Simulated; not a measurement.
# TlI: a single-point run

Wanted: a converged single-point run for TlI, and a check of what comes out. The structure is shown as the input types it.

Computed with an electronic-structure code (density functional or hybrid calculation with the settings of its input, plane waves (as first typed), unless a step's input says otherwise).

2 further runs of the same task are left out: 2 that didn't finish.

**1. Starting point**

The structure is orthorhombic, space group Cmcm (No. 63). The conventional cell has a = 4.574 Å, b = 12.842 Å, c = 5.202 Å, α = 90.00°, β = 90.00°, γ = 90.00°. Around Tl (site symmetry m2m) lie 7 I at 3.32 to 3.85 Å and 2 Tl at 3.73 Å. I (site symmetry m2m) has 5 Tl at 3.32 to 3.49 Å as nearest neighbours.

As a file:

```cif
data_structure
_symmetry_space_group_name_H-M 'Cmcm'
_symmetry_Int_Tables_number 63
_cell_length_a 4.5744
_cell_length_b 12.8422
_cell_length_c 5.2016
_cell_angle_alpha 90.000
_cell_angle_beta 90.000
_cell_angle_gamma 90.000
_cell_volume 305.57
loop_
_atom_site_label
_atom_site_type_symbol
_atom_site_symmetry_multiplicity
_atom_site_Wyckoff_symbol
_atom_site_fract_x
_atom_site_fract_y
_atom_site_fract_z
_atom_site_occupancy
Tl1 Tl 4 c 0.50000 0.89601 0.25000 1
I1 I 4 c 0.50000 0.63750 0.25000 1
```

**2. The run**

File input.yaml:

```yaml
crystal:
  lattice:
    - [2.2872052395, -6.4211158992, 0.0]
    - [2.2872052395, 6.4211158992, 0.0]
    - [0.0, 0.0, 5.2016215219]
  atoms:
    - { symbol: Tl, position: [0.6039909166, 0.3960090834, 0.25] }
    - { symbol: Tl, position: [0.3960090834, 0.6039909166, 0.75] }
    - { symbol: I, position: [0.8624956118, 0.1375043882, 0.25] }
    - { symbol: I, position: [0.1375043882, 0.8624956118, 0.75] }
kpoints:
  mp_grid: { grid: [4, 4, 2] }
hamiltonian:
  xc: hse06
scf:
  occupations: { method: fixed }
  n_extra_bands: 5
  max_iter: 65
output:
  forces: true
  stress: true
  eigenvalues: true
basis:
  ecutwfc: 160
```

On the command line:

```bash
$ dft run input.yaml --threads 4 --pin off --max-ram 3686MiB --backend cpu --events-out ev --progress --plain --runs-dir out
```

What happens when this is run?

The run converged and reported no error, with warnings (cutoff below recommended, stress exchange threshold loose, stress scf threshold loose). Its log warns: «basis.ecutwfc = 160 eV is below the records' recommended 420 eV ...»

The suspect setting: basis.ecutwfc is 160. The cutoff lies far under what these potentials need. The potentials' recommended cutoff is 420 eV.

Run again and compare: delete basis.ecutwfc (the default then holds).

Of two timed runs behind this (inputs of 4 atoms), the shorter took 8.3 s of wall time and the longer 29 s, on 4 threads of Arm Neoverse V1. Among them: HSE06 single point, 29 s. The hosts were shared, and the program was a development build.
